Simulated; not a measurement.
Sn on a Si site in Si, calculated

All numbers are calculated (PBE, no spin polarisation, no spin-orbit coupling; PAW set soft_2, 420 eV, k-mesh 2×2×2 shifted by half a step), not measured.

The relaxed host crystal (Kohn–Sham gap 0.61 eV):

```yaml
crystal:
  lattice:
    - [0.00000, 2.73505, 2.73505]
    - [2.73505, 0.00000, 2.73505]
    - [2.73505, 2.73505, 0.00000]
  atoms:
    - { symbol: Si, position: [0.25000, 0.25000, 0.25000] }
    - { symbol: Si, position: [0.00000, 0.00000, 0.00000] }
```

Supercell of 32 atoms, rows of the matrix [[-1,-1,-1],[-1,-1,3],[-1,3,-1]] times the cell vectors; Sn on a Si site at (0.250, 0.250, 0.250) in fractions of the cell above. Atoms are relaxed at the host's cell.

Task: How does the lattice relax around the defect, and where do the electrons go?

Result: Distances from the Sn atom (Å), by shell of the perfect crystal:

| shell | perfect crystal | relaxed, charge 0 |
| --- | --- | --- |
| 4 Si | 2.37 | 2.54 |

| charge | gap of the cell on the mesh (eV) | carriers |
| --- | --- | --- |
| 0 | 1.18 | none in the bands |

On this mesh the host's own supercell has a gap of 1.39 eV.

Formation energy of the neutral defect: 0.62 eV, taking atoms from and to the elements' standard states (no corrections for gases), so it belongs to those chemical potentials alone.

Caveats: semilocal functionals make gaps too small, which shifts levels too; small supercell, so energies and levels can be off by tenths of an eV; the atoms kept the symmetry of the start, so a distorted state could lie lower.

Tin pushes its four silicon neighbours outward, from 2.37 to 2.54 Å. The reason is size: tin's valence shell is more extended than silicon's, so a Sn–Si bond is naturally longer than a Si–Si bond, and the surrounding network has to take up the resulting strain. Because both elements belong to the same group, tin supplies the four electrons needed for the tetrahedral bonds. No electron or hole is left over, in keeping with tin's known behaviour as an isovalent impurity that does not dope silicon.

The positive formation energy of 0.62 eV fits the poor miscibility of the two elements, and probably reflects both the strain and the weaker Sn–Si bonding. The sampled gap is smaller with tin, 1.18 eV against 1.39 eV for the host supercell. This suggests that tin and its strain field perturb the band-edge states at this high concentration. The gap values alone cannot distinguish such an alloy-like shift from a localised level split off from a band.

Time and hardware: 4 of the runs behind this (inputs of 2 to 32 atoms) took 0.81 to 13 s of wall time each, on 8 threads of Arm Neoverse V1. For example: PBE cell relaxation (2 atoms), 0.82 s; PBE single point (32 atoms), 7 s; PBE relaxation (32 atoms), 13 s. Launch command: `dft run input.yaml --threads 8 --pin off --max-ram 16384MiB --backend cpu --events-out ev --progress --plain --runs-dir out`. The times give a sense of scale, and aren't a controlled comparison. The machines were shared, and the program was a development build.
